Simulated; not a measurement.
## How the field gradients follow the size of the cell in WO2

Reference cell: a refined structure from the COD, its atoms then relaxed with PBE in this cell.

```cif
data_WO2
_symmetry_space_group_name_H-M 'P2_1/c'
_symmetry_Int_Tables_number 14
_cell_length_a 5.5635
_cell_length_b 4.8986
_cell_length_c 5.6644
_cell_angle_alpha 90.000
_cell_angle_beta 120.444
_cell_angle_gamma 90.000
loop_
_atom_site_label
_atom_site_type_symbol
_atom_site_symmetry_multiplicity
_atom_site_Wyckoff_symbol
_atom_site_fract_x
_atom_site_fract_y
_atom_site_fract_z
W W 4 e 0.7696 0.0066 0.7840
O5 O 4 e 0.8865 0.7800 0.1216
O9 O 4 e 0.6094 0.3017 0.9069
```

One atom of each set is listed.

The numbers come from a DFT calculation (PBE, plane waves and PAW, scalar-relativistic, collinear spin, 420 eV cutoff, Γ-centred 8×8×8 k-points, Fermi–Dirac smearing 0.05 eV). Start moments as typed (μB): 2 on each W, none on the rest.

The cell is scaled uniformly, and the ions relax again at each size.

V_zz in 10²¹ V/m²:

```
V/V₀     W V_zz (η)  O5 V_zz (η)   O9 V_zz (η)
0.94    8.79 (0.40)  2.92 (0.53)  -2.21 (0.75)
0.96    7.78 (0.64)  3.00 (0.55)  -2.40 (0.72)
0.98    7.13 (0.94)  3.14 (0.57)  -2.62 (0.70)
1.00   -7.93 (0.71)  3.33 (0.59)  -2.83 (0.71)
1.06  -11.12 (0.06)  3.89 (0.62)  -3.41 (0.73)
```

(1) One more run gives W -8.94 (0.45), O5 3.52 (0.60), O9 -3.04 (0.72). At which V/V₀ was it made?

At this cell the PBE pressure is 6 GPa, so with PBE the cell would grow if it were relaxed. The run finds no gap above 0.1 eV (a metal, or nearly one), so the gradients can move by 10 % or more with the k-mesh. Without spin–orbit coupling the gradients at and beside W can be off by some per cent, at some sites by more. The start moments die out, and the run ends without spin. On some sites the largest principal value moves to another axis along the series, and the sign of V_zz can flip with it.

## Answers

(1) V/V₀ = 1.02. O9 changes steadily, and interpolating it between the rows gives 1.021. Logarithmic slopes d ln|V_zz|/d ln V over the series, for the sites that change steadily: O5 2.5, O9 3.7. Point charges on a uniformly scaled lattice would give −1; atoms that shift within the cell as it changes, and charge that moves in the bonds, make the difference.

Time and hardware: 7 timed runs behind this (inputs of 12 atoms) needed 2.1 to 4.3 min of wall time each (median 2.6 min), on 4 threads of Arm Neoverse V2 or Intel Xeon Platinum 8259CL (Skylake/Cascade Lake). Launch command: `dft run input.yaml --threads 4 --pin off --max-ram 8192MiB --backend cpu --events-out ev --progress --plain --runs-dir out`. The hosts were shared with other jobs. The program was a development build.
